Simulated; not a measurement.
A relaxed cell of Y₂Al₃Si₂ is given with its symmetry left out. The cell was found from a structure generator's guess, not taken from experiment.

Level of theory: DFT PBE, scalar-relativistic, plane waves, PAW. Cutoff 420 eV, Γ-centred mesh, Gaussian smearing, no spin polarisation.

```cif
data_structure
_symmetry_space_group_name_H-M 'P 1'
_symmetry_Int_Tables_number 1
_cell_length_a 4.5042
_cell_length_b 5.6980
_cell_length_c 5.6980
_cell_angle_alpha 87.791
_cell_angle_beta 90.000
_cell_angle_gamma 90.000
_cell_volume 146.13
loop_
_atom_site_label
_atom_site_type_symbol
_atom_site_fract_x
_atom_site_fract_y
_atom_site_fract_z
_atom_site_occupancy
Y1 Y 0.00000 0.14343 0.59794 1
Y2 Y 0.00000 0.59794 0.14343 1
Al1 Al 0.50000 0.85528 0.38565 1
Al2 Al 0.50000 0.88573 0.88573 1
Al3 Al 0.50000 0.38565 0.85528 1
Si1 Si 0.00000 0.64848 0.64848 1
Si2 Si 0.50000 0.33785 0.33785 1
```

The zero of energy is the elements' standard structures at the same level; no fitted shifts are applied.

Question: What space group does it have?

Answer: Amm2 (No. 38). Conventional cell: a = 4.504 Å, b = 7.901 Å, c = 8.212 Å. Y is surrounded by 4 Si at 2.82–2.90 Å, 6 Al at 3.05–3.12 Å, 1 Y at 3.59 Å and 3 Y at 4.12–4.31 Å; Al on a site of symmetry m is surrounded by 1 Si at 2.75 Å, 2 Al at 2.85–2.86 Å, 3 Si at 2.93–2.97 Å and 4 Y at 3.05–3.06 Å; around Al on a site of symmetry mm2 lie 4 Al at 2.85–2.86 Å, 2 Si at 2.98 Å and 4 Y at 3.12 Å; around Si on its first site lie 4 Y at 2.82–2.90 Å, 6 Al at 2.93–2.98 Å and 2 Si at 3.40 Å; 1 more site not described.

Question: How far does it lie from the elements in energy?

Answer: −0.30 eV/atom.

Question: Is it a metal?

Answer: Yes, bands cross the Fermi level on the 8×6×6 mesh.

The last run used an 8×6×6 mesh (in the run's order of axes) for its 7-atom cell and Gaussian smearing of 0.10 eV. The cell is a metal run without spin; a magnetic state may lie lower. A structure relaxed within its symmetry needn't be a true minimum. Another cell of the same search, in P4/mmm, lies 123 meV/atom lower, so this cell isn't the stable form at this level. A measured cell (COD), relaxed alike (C2/m), lies 137 meV/atom below the lowest cell that the search refined.

Timing: 4 of the runs behind this (PBE cell relaxation; inputs of 7 atoms) needed 49 s to 2.9 min of wall time each, on one thread of Intel Xeon at 2.7 GHz. Launch command: `dft run input.yaml --threads 1 --pin off --max-ram 2560MiB --backend cpu --events-out ev --progress --plain --runs-dir out`. The hosts were shared, and the program was a development build.
